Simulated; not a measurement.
**Yb under changes of volume**

One of the cells (39.836 Å³/atom); the others are scaled copies at fixed shape and fractional positions:

```xyz
1
Lattice="-2.1515 2.1515 2.1515 2.1515 -2.1515 2.1515 2.1515 2.1515 -2.1515" Properties=species:S:1:pos:R:3 pbc="T T T"
Yb    0.0000    0.0000    0.0000
```

This isn't the form of Yb at room conditions, which is fcc.

| Item | Value |
| --- | --- |
| Program | unnamed code |
| Functional | r2SCAN |
| Potentials or basis | all-electron LAPW, scalar-relativistic |
| Cutoff | 184 eV (chosen from the basis error) |
| Basis error allowed | 0.001 eV/atom |
| k mesh | 9 × 9 × 9 |
| Occupations | fermi-dirac, width 0.05 eV |
| Spin | collinear spin, ferromagnetic start |
| Starting moments | [1.0] μB |

```csv
volume (Å³/atom),energy over the lowest point (meV/atom),pressure (GPa)
37.446,0.00,-1.9
38.242,10.00,-2.2
39.039,21.41,-2.4
39.836,34.08,-2.6
40.633,?,?
41.429,62.73,-3.0
42.226,78.43,-3.2
```

Question: What does the run at 40.633 Å³/atom give?

Answer: Energy over the lowest point 47.90 meV/atom; pressure -2.8 GPa.

Worked out: A Birch-Murnaghan fit of order 3 (a polynomial in V^(-2/3)) to the other rows has no minimum within the range. It gives 47.91 meV/atom at 40.633 Å³/atom, against the run's 47.90, and -dE/dV = -2.9 GPa, against -2.8.

Energies are extrapolated to zero smearing.

Caveats: an open f shell can end in a state above the lowest; the starting moments weren't kept.

Timing: 7 timed runs behind this (r2SCAN single point) took 23 to 34 s of wall time each (median 31 s), on 2 threads of Arm Neoverse V2. Launch command: `dft run input.yaml --threads 2 --pin off --max-ram 6144MiB --backend cpu --events-out ev --progress --plain --runs-dir out`. The hosts were shared with other jobs. The program was a development build.
